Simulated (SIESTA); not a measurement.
Crystal: CsI.

```
CELL_PARAMETERS angstrom
4.56670 0.00000 0.00000
0.00000 4.56670 0.00000
0.00000 0.00000 4.56670
ATOMIC_POSITIONS crystal
Cs 0.00000 0.00000 0.00000
I 0.50000 0.50000 0.50000
```

```yaml
Program: SIESTA 5.4.2
Task: single point
Functional: PBE
Potentials_or_basis: PseudoDojo 0.4 standard (PBE files)
Basis: DZP (energy shift 0.003 Ry; two zetas on semicore shells; d shell added on Cs)
Grid_cutoff: 500 Ry
Energy_shift: 0.003 Ry
k_mesh: 6 × 6 × 6
Occupations: fermi-dirac, width 0.05 eV
Spin: no spin polarisation
```

On this cell: pressure 0.6 GPa; largest force zero by symmetry; band gap on the k mesh 4.00 eV, indirect (least direct gap 4.09 eV).

The same run follows on a disturbed copy (atoms moved at random, drawn with an rms of 0.05 Å):

```
Cs I
1.0
     4.56670    0.00000    0.00000
     0.00000    4.56670    0.00000
     0.00000    0.00000    4.56670
Cs I
1 1
Direct
  0.00359 0.99980 0.00891
  0.50622 0.50069 0.49032
```

Problem. What does the disturbed cell give?

Solution. The energy moves by +1.6 meV/atom; pressure 0.6 GPa; largest force 0.076 eV/Å; band gap on the k mesh 4.00 eV, indirect (least direct gap 4.09 eV).

Forces on the atoms (eV/Å):
```
Cs   0.011  0.004 -0.075
I   -0.011 -0.004  0.076
```

Caveats: spin-orbit coupling is left out, which moves the levels of the heavy elements; the basis of atomic orbitals isn't converged, which shifts pressures, moduli and gaps.

A k mesh can miss the band edges.

Time and hardware: of two timed runs behind this (PBE single point; inputs of 2 atoms), the shorter took 72 s of wall time and the longer 81 s, on one thread of Intel Xeon at 2.5 GHz (Skylake/Cascade Lake). Launch command: `siesta < CsI.fdf > CsI.out 2>&1`. The hosts were shared, so the times are rough.
